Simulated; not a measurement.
CdPdF$_{6}$: reading a single point

```yaml
crystal:
  lattice:
    - [5.04537, 0.00000, 0.00000]
    - [-2.52268, 4.36942, 0.00000]
    - [-2.52268, 1.45647, 4.76397]
  atoms:
    - { symbol: F, position: [0.25000, 0.08300, 0.75100] }
    - { symbol: F, position: [0.91700, 0.41600, 0.75100] }
    - { symbol: F, position: [0.58400, 0.75000, 0.75100] }
    - { symbol: F, position: [0.75000, 0.91700, 0.24900] }
    - { symbol: F, position: [0.08300, 0.58400, 0.24900] }
    - { symbol: F, position: [0.41600, 0.25000, 0.24900] }
    - { symbol: Cd, position: [0.50000, 0.50000, 0.50000] }
    - { symbol: Pd, position: [0.00000, 0.00000, 0.00000] }
```

Level: r2SCAN, no spin polarisation; 500 eV; 6×6×6 Γ-centred mesh; fermi-dirac occupations (width 0.0656 eV); the program, fixed geometry.

(1) What is the character of the valence top and the conduction bottom?

(2) Is it stable against the elements?

(3) Where is the largest force?

(4) Give the Bader charges.

(5) Metal or insulator? Give the gap.

Origin: a database entry at a rescaled volume. Caveats: forces this large suggest misplaced atoms in the database entry; atoms or cell far from equilibrium.

## Answers

(1) Within 0.7 eV of the edges, the states project mainly on F p (63 %), Pd d (20 %) and Cd d (15 %) below the gap and on Pd d (47 %) and F p (47 %) above it.

(2) -1.68 eV an atom against the elements' usual phases (free molecules for gases, crystals otherwise, with no correction for O₂ or N₂), so it is bound against them; other compounds may still compete. Relaxing would lower it.

(3) The largest is on F2 (and as large on other atoms): 2.86 eV/Å, components (1.80, -1.35, 1.76). It makes 19° with the line to a nearest neighbour, Pd8 at 2.06 Å, pointing towards it.

(4) Bader charges in e: Cd +1.64, Pd +1.75, F -0.57. In the mean Pd gives up most and F takes most.

(5) The gap is 1.32 eV, indirect (the least direct gap found is 1.37 eV).

The run behind this (8 atoms in its input) needed 61 s on one thread (processor not recorded). The program was a development build.
